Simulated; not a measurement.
Write the native input for the program that does the following.

* Task: relaxation of cell and atoms
* Functional: PBEsol
* Potentials or basis: all-electron LAPW, scalar-relativistic
* Basis error allowed: 0.001 eV/atom
* k mesh: 11 × 11 × 11
* Occupations: fermi-dirac, width 0.05 eV
* Spin: no spin polarisation
* Target pressure: 20 GPa

The system is Sn.

```xyz
1
Lattice="-1.7265 1.7755 2.3383 1.7265 -1.7755 2.3383 1.7265 1.7755 -2.3383" Properties=species:S:1:pos:R:3 pbc="T T T"
Sn    0.0000    0.0000    0.0000
```

This isn't the form of Sn at room conditions, which is tetragonal (white tin).

These files were run (other wordings do the same):

input.yaml

```yaml
crystal:
  lattice:
    - [-1.726539, 1.775547, 2.338342]
    - [1.726539, -1.775547, 2.338342]
    - [1.726539, 1.775547, -2.338342]
  atoms:
    - { symbol: Sn, position: [0.0, 0.0, 0.0] }
kpoints:
  mp_grid: { grid: [11, 11, 11] }
scf:
  occupations: { method: fermi_dirac, width: 0.05 }
hamiltonian:
  xc: pbesol
  pseudopotentials: { kind: all_electron, lapw: { basis_error: 0.001 } }
output:
  forces: true
  stress: true
relax:
  f_tol: 0.01
  max_steps: 60
  cell: { p_target: 20 }
```

Potentials or basis: all-electron LAPW, scalar-relativistic.

Command:

```bash
$ dft run input.yaml --threads 1 --pin off --max-ram 3072MiB --backend cpu --events-out ev --progress --plain --runs-dir out
```

Results of the run:

- Relaxed volume: 21.29 Å³/atom
- Relaxed cell: a = 3.136 Å, b = 3.136 Å, c = 3.136 Å, α = 121.50°, β = 121.50°, γ = 87.42°
- Space group after relaxing (to 0.05 Å): I4/mmm (No. 139)
- Energy change on relaxing (the enthalpy is what falls): +234.7 meV/atom
- Ionic steps: 15
- Pressure after relaxing: 20.0 GPa

Caveat: the volume moved by over 15 %.

Run time: 110 s on 1 thread of Arm Neoverse V2, on a shared host, peak memory 0.36 GiB.
